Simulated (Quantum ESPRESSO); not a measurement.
# GaHO2 (Pmn2_1) in Quantum ESPRESSO: further runs, part 5 of 5

Quantum ESPRESSO 7.5. Earlier steps stand in the parts before.

## Step 6: Phonons, AM05

File pw.in:

```
&CONTROL
  calculation = 'scf'
  prefix = 'pwscf'
  outdir = './tmp'
  pseudo_dir = './pseudo'
  tprnfor = .true.
  tstress = .true.
  disk_io = 'low'
/
&SYSTEM
  ibrav = 0
  nat = 8
  ntyp = 3
  ecutwfc = 84
  nbnd = 36
  input_dft = 'XC-000I-000I-120L-135L-000I-000I'
  occupations = 'smearing'
  smearing = 'fd'
  degauss = 0.00367493
/
&ELECTRONS
  conv_thr = 1.6d-09
  electron_maxstep = 120
  mixing_beta = 0.5
/
ATOMIC_SPECIES
Ga    69.7230 Ga.upf
O     15.9990 O.upf
H      1.0080 H.upf
CELL_PARAMETERS angstrom
   2.9646530700    0.0000000000    0.0000000000
   0.0000000000    4.3335555800    0.0000000000
   0.0000000000    0.0000000000    4.9000694500
ATOMIC_POSITIONS crystal
Ga     0.0000000000    0.7752454800    0.0012510600
Ga     0.5000000000    0.2247545200    0.5012510600
O      0.5000000000    0.0088000100    0.8502560500
O      0.0000000000    0.9911999900    0.3502560500
O      0.5000000000    0.4950440100    0.1430453400
O      0.0000000000    0.5049559900    0.6430453400
H      0.0000000000    0.6949349600    0.5187475500
H      0.5000000000    0.3050650400    0.0187475500
K_POINTS automatic
4 2 2 1 1 1
```

File relax.in:

```
&CONTROL
  calculation = 'vc-relax'
  prefix = 'pwscf'
  outdir = './tmp'
  pseudo_dir = './pseudo'
  tprnfor = .true.
  tstress = .true.
  disk_io = 'low'
  nstep = 40
  forc_conv_thr = 0.0001
  etot_conv_thr = 1d-06
/
&SYSTEM
  ibrav = 0
  nat = 8
  ntyp = 3
  ecutwfc = 84
  nbnd = 36
  input_dft = 'XC-000I-000I-120L-135L-000I-000I'
  occupations = 'smearing'
  smearing = 'fd'
  degauss = 0.00367493
/
&ELECTRONS
  conv_thr = 1.6d-09
  electron_maxstep = 120
  mixing_beta = 0.5
/
&IONS
  ion_dynamics = 'bfgs'
/
&CELL
  cell_dynamics = 'bfgs'
  press = 0
  press_conv_thr = 0.2
/
ATOMIC_SPECIES
Ga    69.7230 Ga.upf
O     15.9990 O.upf
H      1.0080 H.upf
CELL_PARAMETERS angstrom
   2.9646530700    0.0000000000    0.0000000000
   0.0000000000    4.3335555800    0.0000000000
   0.0000000000    0.0000000000    4.9000694500
ATOMIC_POSITIONS crystal
Ga     0.0000000000    0.7752454800    0.0012510600
Ga     0.5000000000    0.2247545200    0.5012510600
O      0.5000000000    0.0088000100    0.8502560500
O      0.0000000000    0.9911999900    0.3502560500
O      0.5000000000    0.4950440100    0.1430453400
O      0.0000000000    0.5049559900    0.6430453400
H      0.0000000000    0.6949349600    0.5187475500
H      0.5000000000    0.3050650400    0.0187475500
K_POINTS automatic
4 2 2 1 1 1
```

File scf2.in:

```
&CONTROL
  calculation = 'scf'
  prefix = 'pwscf'
  outdir = './tmp'
  pseudo_dir = './pseudo'
  tprnfor = .true.
  tstress = .true.
  disk_io = 'low'
/
&SYSTEM
  ibrav = 0
  nat = 8
  ntyp = 3
  ecutwfc = 84
  nbnd = 36
  input_dft = 'XC-000I-000I-120L-135L-000I-000I'
  occupations = 'fixed'
/
&ELECTRONS
  conv_thr = 1d-13
  electron_maxstep = 120
  mixing_beta = 0.5
  startingpot = 'file'
  startingwfc = 'file'
/
ATOMIC_SPECIES
Ga    69.7230 Ga.upf
O     15.9990 O.upf
H      1.0080 H.upf
CELL_PARAMETERS angstrom
   2.9680750576    0.0000000000    0.0000000000
   0.0000000000    4.3172272795    0.0000000000
   0.0000000000    0.0000000000    4.9154170002
ATOMIC_POSITIONS crystal
Ga     0.0000000000    0.7714309458    0.0018334894
Ga     0.5000000000    0.2285690542    0.5018334894
O      0.5000000000    0.0124482549    0.8549015168
O      0.0000000000    0.9875517451    0.3549015168
O      0.5000000000    0.4929089963    0.1413981728
O      0.0000000000    0.5070910037    0.6413981728
H      0.0000000000    0.7046808366    0.5151668210
H      0.5000000000    0.2953191634    0.0151668210
K_POINTS automatic
4 2 2 1 1 1
```

File ph.in:

```
phonons of GaHO2
&INPUTPH
  prefix = 'pwscf'
  outdir = './tmp'
  tr2_ph = 1d-16
  fildyn = 'dyn'
  niter_ph = 60
  alpha_mix(1) = 0.7
  epsil = .true.
/
0.0000000000 0.0000000000 0.0000000000
```

File dynmat.in:

```
&INPUT
  fildyn = 'dyn'
  asr = 'crystal'
  lperm = .true.
  filout = 'dynmat.disp'
  fileig = 'dynmat.eig'
/
```

File dynmat_lo.in:

```
&INPUT
  fildyn = 'dyn'
  asr = 'crystal'
  filout = 'dynmat_lo.disp'
  fileig = 'dynmat_lo.eig'
  q(1) = 0
  q(2) = 0
  q(3) = 1
/
```

Potentials or basis: PseudoDojo 0.4.1 SR PBE standard.

Started as:

```
$ OMP_NUM_THREADS=1 pw.x -in pw.in > pw.out
$ OMP_NUM_THREADS=1 pw.x -in relax.in > relax.out
$ OMP_NUM_THREADS=1 pw.x -in scf2.in > scf2.out
$ OMP_NUM_THREADS=1 ph.x -in ph.in > ph.out
$ OMP_NUM_THREADS=1 dynmat.x -in dynmat.in > dynmat.out
$ OMP_NUM_THREADS=1 dynmat.x -in dynmat_lo.in > dynmat_lo.out
```

pw.out:

```text
This program is part of the open-source Quantum ESPRESSO suite
     for quantum simulation of materials; please cite
         "P. Giannozzi et al., J. Phys.:Condens. Matter 21 395502 (2009);
         "P. Giannozzi et al., J. Phys.:Condens. Matter 29 465901 (2017);
         "P. Giannozzi et al., J. Chem. Phys. 152 154105 (2020);
     in publications or presentations arising from this work. More details at

     IMPORTANT: XC functional enforced from input :
     Exchange-correlation= XC-000I-000I-120L-135L-000I-000I
                           (   0   0 120 135   0   0   0)
     Any further DFT definition will be discarded
     Please, verify this is what you really want

     Message from routine setup:
     using ibrav=0 with symmetry is DISCOURAGED, use correct ibrav instead

     G-vector sticks info
     --------------------
     sticks:   dense  smooth     PW     G-vecs:    dense   smooth      PW
     Sum        1223    1223    345                44221    44221    6473
[... 192 lines left out ...]

!    total energy              =    -438.88503431 Ry
     estimated scf accuracy    <          1.9E-10 Ry
     smearing contrib. (-TS)   =       0.00000000 Ry
     internal energy E=F+TS    =    -438.88503431 Ry

     The total energy is F=E-TS. E is the sum of the following terms:
     one-electron contribution =    -129.31081104 Ry
     hartree contribution      =     110.11920681 Ry
     xc contribution           =    -117.11250106 Ry
     ewald contribution        =    -302.58092902 Ry

     convergence has been achieved in  10 iterations

     Forces acting on atoms (cartesian axes, Ry/au):

     atom    1 type  1   force =     0.00000000   -0.00044654   -0.00076256
     atom    2 type  1   force =     0.00000000    0.00044654   -0.00076256
     atom    3 type  2   force =     0.00000000    0.00189953    0.00361046
     atom    4 type  2   force =     0.00000000   -0.00189953    0.00361046
     atom    5 type  2   force =     0.00000000    0.01113205    0.00626747
     atom    6 type  2   force =     0.00000000   -0.01113205    0.00626747
     atom    7 type  3   force =     0.00000000    0.01108886   -0.00911537
     atom    8 type  3   force =     0.00000000   -0.01108886   -0.00911537

     Total force =     0.027809     Total SCF correction =     0.000036

     Computing stress (Cartesian axis) and pressure

          total   stress  (Ry/bohr**3)                   (kbar)     P=       16.37
   0.00007822   0.00000000   0.00000000           11.51        0.00        0.00
   0.00000000   0.00011532   0.00000000            0.00       16.96        0.00
   0.00000000   0.00000000   0.00014031            0.00        0.00       20.64

=------------------------------------------------------------------------------=
   JOB DONE.
=------------------------------------------------------------------------------=
```

relax.out:

```text
This program is part of the open-source Quantum ESPRESSO suite
     for quantum simulation of materials; please cite
         "P. Giannozzi et al., J. Phys.:Condens. Matter 21 395502 (2009);
         "P. Giannozzi et al., J. Phys.:Condens. Matter 29 465901 (2017);
         "P. Giannozzi et al., J. Chem. Phys. 152 154105 (2020);
[... 399 lines left out ...]
   0.00000000  -0.00000071   0.00000000            0.00       -0.10        0.00
   0.00000000   0.00000000  -0.00000004            0.00        0.00       -0.01

=------------------------------------------------------------------------------=
   JOB DONE.
=------------------------------------------------------------------------------=
```

Wall time 9.4 min (1 thread of Arm Neoverse V2, shared host); peak memory 0.12 GiB.

Results:

| Quantity | Value |
| --- | --- |
| Free energy | -5971.3494 eV |
| Relaxed volume | 7.87 Å³/atom |
| Relaxed cell | a = 2.968 Å, b = 4.317 Å, c = 4.915 Å, α = 90.00°, β = 90.00°, γ = 90.00° |
| Space group after relaxing (to 0.05 Å) | Pmn2_1 (No. 31) |
| Pressure after relaxing | 0.0 GPa |
| Electronic dielectric tensor (diagonal) | 3.88, 4.01, 3.94 |
| Born charges (mean of the diagonal) | Ga +3.32; O -2.13, -2.01; H +0.88 e |
| Highest phonon frequency at Γ, LO-TO splitting left out | 2236 cm⁻¹ |
| Static dielectric tensor (diagonal) | 10.19, 17.15, 14.39 |

Forces in eV/Å, atoms in the order of the input:
```
Ga   0.000  0.000 -0.001
Ga   0.000  0.000 -0.001
O    0.000  0.000  0.001
O    0.000  0.000  0.001
O    0.000 -0.003  0.000
O    0.000  0.003  0.000
H    0.000 -0.001  0.001
H    0.000  0.001  0.001
```

The path:
| step | energy change (eV) | largest force (eV/Å) | pressure (GPa) | volume (Å³) |
| --- | --- | --- | --- | --- |
| 1 | 0.0000 | 0.3691 | 1.64 | 62.95 |
| 2 | -0.0057 | 0.1681 | -0.72 | 63.48 |
| 3 | -0.0077 | 0.1167 | -0.21 | 63.35 |
| 4 | -0.0093 | 0.0915 | 0.05 | 63.27 |
| 5 | -0.0109 | 0.1019 | 0.20 | 63.20 |
| 6 | -0.0121 | 0.0824 | 0.22 | 63.14 |
| 7 | -0.0127 | 0.0545 | 0.11 | 63.12 |
| 8 | -0.0133 | 0.0347 | -0.05 | 63.12 |
| 9 | -0.0135 | 0.0314 | -0.09 | 63.11 |
| 10 | -0.0137 | 0.0208 | -0.08 | 63.08 |
| 11 | -0.0140 | 0.0176 | -0.04 | 63.04 |
| 12 | -0.0141 | 0.0188 | 0.01 | 63.00 |
| 13 | -0.0142 | 0.0152 | 0.03 | 62.99 |
| 14 | -0.0142 | 0.0085 | 0.01 | 62.99 |
| 15 | -0.0142 | 0.0050 | 0.00 | 62.99 |
| 16 | -0.0142 | 0.0038 | -0.01 | 62.99 |
| 17 | -0.0143 | 0.0025 | -0.01 | 62.99 |

Final structure:
```cif
data_structure
_symmetry_space_group_name_H-M 'P 1'
_symmetry_Int_Tables_number 1
_cell_length_a 2.9681
_cell_length_b 4.3172
_cell_length_c 4.9154
_cell_angle_alpha 90.000
_cell_angle_beta 90.000
_cell_angle_gamma 90.000
_cell_volume 62.99
loop_
_atom_site_label
_atom_site_type_symbol
_atom_site_fract_x
_atom_site_fract_y
_atom_site_fract_z
_atom_site_occupancy
Ga1 Ga 0.00000 0.77143 0.00183 1
Ga2 Ga 0.50000 0.22857 0.50183 1
O1 O 0.50000 0.01245 0.85490 1
O2 O 0.00000 0.98755 0.35490 1
O3 O 0.50000 0.49291 0.14140 1
O4 O 0.00000 0.50709 0.64140 1
H1 H 0.00000 0.70468 0.51517 1
H2 H 0.50000 0.29532 0.01517 1
```

Phonon frequencies in cm⁻¹ (negative: imaginary):
| q point | frequencies |
| --- | --- |
| (0.000, 0.000, 0.000) | -12 -8 10 151 188 213 296 303 312 337 365 413 471 472 506 514 561 658 1187 1217 1313 1372 2193 2236 |

Electronic dielectric tensor:
```
3.88 0.00 0.00
0.00 4.01 0.00
0.00 0.00 3.94
```

Born effective charge tensors (e):
atom 1, Ga
```
3.42 0.00 0.00
0.00 3.17 0.22
0.00 0.11 3.36
```
atom 2, Ga
```
 3.42  0.00  0.00
 0.00  3.17 -0.22
 0.00 -0.11  3.36
```
atom 3, O
```
-1.92  0.00  0.00
 0.00 -2.30  0.14
 0.00  0.17 -2.17
```
atom 4, O
```
-1.92  0.00  0.00
 0.00 -2.30 -0.14
 0.00 -0.17 -2.17
```
atom 5, O
```
-1.65  0.00  0.00
 0.00 -2.44 -0.01
 0.00  0.08 -1.95
```
atom 6, O
```
-1.65  0.00  0.00
 0.00 -2.44  0.01
 0.00 -0.08 -1.95
```
atom 7, H
```
 0.25  0.00  0.00
 0.00  1.58 -0.87
 0.00 -0.72  0.81
```
atom 8, H
```
0.25 0.00 0.00
0.00 1.58 0.87
0.00 0.72 0.81
```

Optical modes at Γ, degenerate ones joined, polar ones without the macroscopic field:
```
cm⁻¹  components  symmetry     active in  IR intensity, summed ((D/Å)²/amu)
 151           1        A2         Raman                               0.00
 188           1        A1  IR and Raman                               0.90
 213           1        B1  IR and Raman                               1.64
 296           1        A1  IR and Raman                              21.33
 303           1        B1  IR and Raman                              26.34
 312           1        B2  IR and Raman                               9.93
 337           1        A2         Raman                               0.00
 365           1        A1  IR and Raman                               0.19
 413           1        B2  IR and Raman                              13.80
 471           1        A2         Raman                               0.00
 472           1        B1  IR and Raman                               5.14
 506           1        A1  IR and Raman                               0.11
 514           1        A1  IR and Raman                               6.54
 561           1        B1  IR and Raman                               0.14
 658           1        B1  IR and Raman                               3.04
1187           1        A2         Raman                               0.00
1218           1        B2  IR and Raman                               5.31
1312           1        B1  IR and Raman                              12.25
1371           1        A1  IR and Raman                               3.60
2193           1        A1  IR and Raman                              52.81
2236           1        B1  IR and Raman                             138.55
```

Zone-centre frequencies without and with the macroscopic field along z (cm⁻¹):
|  | optical modes in rising order |
| --- | --- |
| without | 151 188 213 296 303 312 337 365 413 471 472 506 514 561 658 1187 1218 1312 1371 2193 2236 |
| with the field | 151 192 213 303 312 337 364 413 435 471 472 506 561 620 658 1187 1218 1312 1382 2236 2300 |

Static dielectric tensor, electrons and zone-centre modes:
```
10.19  0.00  0.00
 0.00 17.15  0.00
 0.00  0.00 14.39
```

Caveat: the k mesh is coarse (spacing up to 0.72 Å⁻¹), so the values aren't converged; the mesh is thin for the dielectric tensor, Born charges and intensities, which usually come out too large; the potentials were made for another functional, which shifts forces and pressure; the Born charges break their sum rule by 0.11 e, a sign of too thin a mesh.

## Step 7: Overview

| level | potentials or basis | k mesh | cutoff (eV) | pressure (GPa) |
| --- | --- | --- | --- | --- |
| PBE | SG15 PBE 1.2 | 4 × 4 × 4, shifted | 952 | - |
| WC | PseudoDojo 0.4.1 SR PBE standard | 4 × 2 × 2, shifted | 1143 | 0.0 |
| AM05 | PseudoDojo 0.4.1 SR PBE standard | 4 × 2 × 2, shifted | 1143 | 0.0 |

Alike in all rows: task phonons; no spin polarisation; cell relaxed; smearing fermi-dirac 0.05 eV; the mesh is coarse, so values aren't converged.

Caveats: some runs use coarse meshes; the potentials were made for another functional, which shifts forces and pressure (some runs); the acoustic modes lie far from zero, so the frequencies are unreliable (some runs); some modes are imaginary (some runs).

Total energies depend on the potentials used, so only differences within one code and one set of settings carry meaning.
